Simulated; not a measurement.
NbTe2:

```
Te Nb
1.0
     3.72046    0.00000    0.00000
    -1.86023    3.22202    0.00000
     0.00000    0.00000    7.14827
Te Nb
2 1
Direct
  0.33333 0.66667 0.25437
  0.66667 0.33333 0.74563
  0.00000 0.00000 0.00000
```

Measurements of this composition are mostly on another form, of space group No. 12.

Base run:

- Program: an electronic-structure code
- Functional: PBEsol
- Potentials or basis: built-in PAW
- Cutoff: 420 eV (not typed: the program's choice for these potentials)
- k mesh: 8 × 8 × 4
- Occupations: fermi-dirac, width 0.05 eV
- Spin: no spin polarisation
- Hubbard terms: Nb d U = 1 eV

Its results: band gap on the k mesh none (metal or under the smearing width); pressure -3.3 GPa; largest force 0.122 eV/Å.

After a change of settings the same cell gave: band gap on the k mesh none (metal or under the smearing width); pressure -2.5 GPa; largest force 0.108 eV/Å. Which change was it?
A. hubbard terms from Nb d U = 1 eV to Nb d U = 8 eV
B. hubbard terms from Nb d U = 1 eV to Nb d U = 4 eV
C. hubbard terms from Nb d U = 1 eV to none; hubbard projectors from ortho-atomic (the default) to none

B.

Caveats: spin-orbit coupling is left out, which moves the levels of the heavy elements; this functional lacks dispersion, which binds the layers, so the pressure and a relaxed spacing across them are unreliable; U without spin polarisation on a metal has little footing; the PAW data sets come from PBE, with cores solved anew for the run's functional, which leaves a small shift of forces and pressure; the U is typed as a test and isn't derived for this compound.

Wall-clock times with 3 atoms in the input: PBEsol band structure, 14 s; PBEsol+U band structure (7 runs), 13 to 19 s each. They ran on 2 threads of Intel Xeon at 2.5 GHz (Skylake/Cascade Lake). Launch command: `dft run input.yaml --threads 2 --pin off --max-ram 5632MiB --backend cpu --events-out ev --progress --plain --runs-dir out`. Each time covers all that its run computed. The hosts were shared with other jobs. The program was a development build.
